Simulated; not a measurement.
Molecular dynamics of LiAlSi₂H₂O₇

Input:

```yaml
crystal:
  lattice:
    - [5.056446, 0.0, 0.0]
    - [-0.008115, 7.748936, 0.0]
    - [-0.003064, -3.627304, 7.993737]
  atoms:
    - { symbol: Li, position: [0.3307, 0.8469, 0.7035] }
    - { symbol: Li, position: [0.8312, 0.1744, 0.3352] }
    - { symbol: Al, position: [0.8515, 0.0967, 0.65] }
    - { symbol: Al, position: [0.3181, 0.1146, 0.127] }
    - { symbol: Si, position: [0.8186, 0.932, 0.9112] }
    - { symbol: Si, position: [0.8013, 0.5207, 0.9146] }
    - { symbol: Si, position: [0.2972, 0.5475, 0.1437] }
    - { symbol: Si, position: [0.3492, 0.9527, 0.4] }
    - { symbol: H, position: [0.2389, 0.4948, 0.6814] }
    - { symbol: H, position: [0.123, 0.5193, 0.5305] }
    - { symbol: H, position: [0.7638, 0.5208, 0.3561] }
    - { symbol: H, position: [0.6111, 0.4988, 0.5005] }
    - { symbol: O, position: [0.6978, 0.9684, 0.7573] }
    - { symbol: O, position: [0.1463, 0.9673, 0.9423] }
    - { symbol: O, position: [0.752, 0.6995, 0.8635] }
    - { symbol: O, position: [0.5134, 0.4682, 0.9769] }
    - { symbol: O, position: [0.9245, 0.344, 0.7586] }
    - { symbol: O, position: [0.1616, 0.9645, 0.5589] }
    - { symbol: O, position: [0.2022, 0.0628, 0.298] }
    - { symbol: O, position: [0.6699, 0.0623, 0.0984] }
    - { symbol: O, position: [0.2515, 0.363, 0.1935] }
    - { symbol: O, position: [0.0122, 0.5984, 0.0827] }
    - { symbol: O, position: [0.4224, 0.7325, 0.2953] }
    - { symbol: O, position: [0.6345, 0.0711, 0.4783] }
    - { symbol: O, position: [0.2779, 0.5528, 0.6049] }
    - { symbol: O, position: [0.7773, 0.4643, 0.4366] }
basis:
  ecutwfc: 420.0
kpoints:
  mp_grid: { grid: [2, 2, 2] }
hamiltonian:
  xc: pbesol
scf:
  occupations: { method: fermi_dirac, width: 0.05 }
  lower_state_search: "off"
md:
  timestep: 0.5
  n_steps: 60
  ensemble: nvt_nose_hoover
  temperature: 700.0
  initial_velocities: maxwell_boltzmann
  seed: 95259
  nose_hoover: { tau: 200.0, chain_length: 3 }
```

Launched with:

```bash
$ dft run input.yaml --threads 1 --pin off --max-ram 3072MiB --backend cpu --events-out ev --progress --plain --runs-dir out
```

It starts from an unrelaxed structure (largest force component 2.59 eV/Å).

Output, in part (one step line in 2):

```
md step     0: t =     0.00 fs  T =   700.0 K  F+E_penalty+E_count = -11881.79793647 eV  E_kin = 2.262050 eV  conserved = -11879.53588649 eV  (10 SCF iters)
md step     2: t =     1.00 fs  T =   653.2 K  F+E_penalty+E_count = -11881.64277842 eV  E_kin = 2.110762 eV  conserved = -11879.53201692 eV  (8 SCF iters)
md step     4: t =     2.00 fs  T =   606.1 K  F+E_penalty+E_count = -11881.48537538 eV  E_kin = 1.958650 eV  conserved = -11879.52673335 eV  (8 SCF iters)
md step     6: t =     3.00 fs  T =   632.6 K  F+E_penalty+E_count = -11881.57737005 eV  E_kin = 2.044347 eV  conserved = -11879.53305078 eV  (5 SCF iters)
md step     8: t =     4.00 fs  T =   644.7 K  F+E_penalty+E_count = -11881.61762082 eV  E_kin = 2.083425 eV  conserved = -11879.53425465 eV  (4 SCF iters)
md step    10: t =     5.00 fs  T =   603.3 K  F+E_penalty+E_count = -11881.48108573 eV  E_kin = 1.949633 eV  conserved = -11879.53155034 eV  (8 SCF iters)
md step    12: t =     6.00 fs  T =   547.3 K  F+E_penalty+E_count = -11881.29818977 eV  E_kin = 1.768738 eV  conserved = -11879.52959795 eV  (4 SCF iters)
md step    14: t =     7.00 fs  T =   514.5 K  F+E_penalty+E_count = -11881.19109471 eV  E_kin = 1.662563 eV  conserved = -11879.52874014 eV  (4 SCF iters)
md step    16: t =     8.00 fs  T =   520.5 K  F+E_penalty+E_count = -11881.21161917 eV  E_kin = 1.682146 eV  conserved = -11879.52976488 eV  (4 SCF iters)
md step    18: t =     9.00 fs  T =   544.4 K  F+E_penalty+E_count = -11881.29203162 eV  E_kin = 1.759107 eV  conserved = -11879.53332478 eV  (4 SCF iters)
md step    20: t =    10.00 fs  T =   527.5 K  F+E_penalty+E_count = -11881.23929737 eV  E_kin = 1.704678 eV  conserved = -11879.53514796 eV  (8 SCF iters)
md step    22: t =    11.00 fs  T =   460.7 K  F+E_penalty+E_count = -11881.01624785 eV  E_kin = 1.488744 eV  conserved = -11879.52817133 eV  (5 SCF iters)
md step    24: t =    12.00 fs  T =   451.8 K  F+E_penalty+E_count = -11880.98777519 eV  E_kin = 1.459982 eV  conserved = -11879.52861067 eV  (4 SCF iters)
md step    26: t =    13.00 fs  T =   496.2 K  F+E_penalty+E_count = -11881.13733433 eV  E_kin = 1.603557 eV  conserved = -11879.53478027 eV  (4 SCF iters)
md step    28: t =    14.00 fs  T =   493.9 K  F+E_penalty+E_count = -11881.12764262 eV  E_kin = 1.595888 eV  conserved = -11879.53297624 eV  (4 SCF iters)
md step    30: t =    15.00 fs  T =   454.8 K  F+E_penalty+E_count = -11880.99816643 eV  E_kin = 1.469613 eV  conserved = -11879.53000641 eV  (8 SCF iters)
md step    32: t =    16.00 fs  T =   429.0 K  F+E_penalty+E_count = -11880.91354509 eV  E_kin = 1.386432 eV  conserved = -11879.52880534 eV  (4 SCF iters)
md step    34: t =    17.00 fs  T =   440.7 K  F+E_penalty+E_count = -11880.95138201 eV  E_kin = 1.424117 eV  conserved = -11879.52921858 eV  (4 SCF iters)
md step    36: t =    18.00 fs  T =   481.8 K  F+E_penalty+E_count = -11881.08608893 eV  E_kin = 1.557038 eV  conserved = -11879.53131080 eV  (3 SCF iters)
md step    38: t =    19.00 fs  T =   512.6 K  F+E_penalty+E_count = -11881.18867379 eV  E_kin = 1.656536 eV  conserved = -11879.53475568 eV  (3 SCF iters)
md step    40: t =    20.00 fs  T =   485.5 K  F+E_penalty+E_count = -11881.09862913 eV  E_kin = 1.568851 eV  conserved = -11879.53277878 eV  (8 SCF iters)
md step    42: t =    21.00 fs  T =   450.2 K  F+E_penalty+E_count = -11880.97794445 eV  E_kin = 1.454830 eV  conserved = -11879.52649104 eV  (4 SCF iters)
md step    44: t =    22.00 fs  T =   492.5 K  F+E_penalty+E_count = -11881.12011109 eV  E_kin = 1.591357 eV  conserved = -11879.53253640 eV  (5 SCF iters)
md step    46: t =    23.00 fs  T =   529.8 K  F+E_penalty+E_count = -11881.24249696 eV  E_kin = 1.711975 eV  conserved = -11879.53477589 eV  (4 SCF iters)
md step    48: t =    24.00 fs  T =   508.0 K  F+E_penalty+E_count = -11881.16832905 eV  E_kin = 1.641635 eV  conserved = -11879.53144698 eV  (3 SCF iters)
md step    50: t =    25.00 fs  T =   471.8 K  F+E_penalty+E_count = -11881.04863354 eV  E_kin = 1.524615 eV  conserved = -11879.52926231 eV  (7 SCF iters)
md step    52: t =    26.00 fs  T =   460.7 K  F+E_penalty+E_count = -11881.01224485 eV  E_kin = 1.488777 eV  conserved = -11879.52920089 eV  (4 SCF iters)
md step    54: t =    27.00 fs  T =   478.3 K  F+E_penalty+E_count = -11881.06946301 eV  E_kin = 1.545537 eV  conserved = -11879.53017885 eV  (4 SCF iters)
md step    56: t =    28.00 fs  T =   506.0 K  F+E_penalty+E_count = -11881.16044741 eV  E_kin = 1.635284 eV  conserved = -11879.53198798 eV  (4 SCF iters)
md step    58: t =    29.00 fs  T =   510.3 K  F+E_penalty+E_count = -11881.17624425 eV  E_kin = 1.649174 eV  conserved = -11879.53451246 eV  (4 SCF iters)
md step    60: t =    30.00 fs  T =   462.0 K  F+E_penalty+E_count = -11881.01661641 eV  E_kin = 1.493024 eV  conserved = -11879.53164711 eV  (8 SCF iters)
```

All steps were run. The conserved energy stayed within 0.37 meV per atom of its start (net change 0.16 meV per atom), so the integration is sound. The mean temperature of the second half is 31 % below the set value. A run of 0.03 ps of so small a system gives no equilibrium averages. Limits of this set-up: coarse k mesh.

Mean squared displacements from the first frame to the last, about the centre of mass: Li 0.10 Å², Al 0.02 Å², Si 0.02 Å², H 0.12 Å², O 0.04 Å².

Last frame:

```xyz
26
Lattice="5.0564 0.0000 0.0000 -0.0081 7.7489 0.0000 -0.0031 -3.6273 7.9937" Properties=species:S:1:pos:R:3
Li 1.503 4.143 5.717
Li 4.130 -0.117 2.395
Al 4.348 -1.543 5.032
Al 1.537 0.426 1.024
Si 4.034 3.864 7.353
Si 4.084 0.834 7.412
Si 1.524 3.680 1.042
Si 1.812 5.923 3.297
H 1.038 1.415 5.440
H 0.824 2.010 4.164
H 3.688 2.554 3.091
H 3.071 1.566 4.136
O 3.690 4.974 6.235
O 0.660 4.115 7.602
O 3.711 2.324 6.868
O 2.596 0.359 7.836
O 4.510 -0.097 6.163
O 0.799 5.535 4.479
O 1.039 -0.655 2.371
O 3.224 0.013 0.698
O 1.335 2.116 1.462
O 0.212 4.405 0.505
O 2.169 4.579 2.372
O 3.329 -1.349 3.675
O 1.466 2.016 4.900
O 3.866 1.702 3.588
```

Time of the run: 6.1 min on 1 thread of Arm Neoverse V2, on a shared host, peak memory 0.69 GiB.
